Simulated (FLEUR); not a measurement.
## TbSe under changes of volume

One of the cells (23.652 Å³/atom); the others are scaled copies at fixed shape and fractional positions:

```xyz
2
Lattice="0.0000 2.8705 2.8705 2.8705 0.0000 2.8705 2.8705 2.8705 0.0000" Properties=species:S:1:pos:R:3 pbc="T T T"
Tb    0.0000    0.0000    0.0000
Se    2.8705    2.8705    2.8705
```

```yaml
Program: FLEUR MaX-R8.1 (later development tree)
Functional: PBE
Potentials_or_basis: all-electron
Basis: FLAPW
Kmax: 4.38 1/bohr
k_mesh: 8 × 8 × 8
Occupations: fermi-dirac, width 0.05 eV
Spin: collinear spin, ferromagnetic start
Starting_moments: "[6.001, 0.0] μB"
```

```csv
volume (Å³/atom),energy over the lowest point (meV/atom),moment (μB per cell)
22.233,?,?
22.706,34.78,5.58
23.179,18.89,5.57
23.652,8.18,5.56
24.125,2.04,5.55
24.598,0.00,5.54
25.071,1.62,5.53
```

Q: What does the run at 22.233 Å³/atom give?

A: Energy over the lowest point 56.28 meV/atom; moment 5.59 μB per cell.

Worked out: A Birch-Murnaghan fit of order 3 (a polynomial in V^(-2/3)) to the other rows has its minimum at 24.62 Å³/atom with B0 = V·E''(V) = 64 GPa and B' = 5.0. It gives 56.45 meV/atom at 22.233 Å³/atom, against the run's 56.28. A straight line through the other rows of the moment, of slope -0.0211 μB per Å³/atom, extrapolates to 5.59 μB, against the run's 5.59.

Energies are extrapolated to zero smearing.

Caveats: the magnetic or orbital state may not be the lowest; without U or exact exchange the f levels are misplaced, which can close gaps and shift moments and volumes.

Cost: 7 timed runs behind this (PBE equation of state; inputs of 2 atoms) took 3.3 to 3.8 min of wall time each (median 3.5 min), on one thread of Arm Neoverse V1. Launch command: `inpgen -f crystal.txt -profile fastHighL; fleur_MPI`. The hosts were shared, so the times are rough.
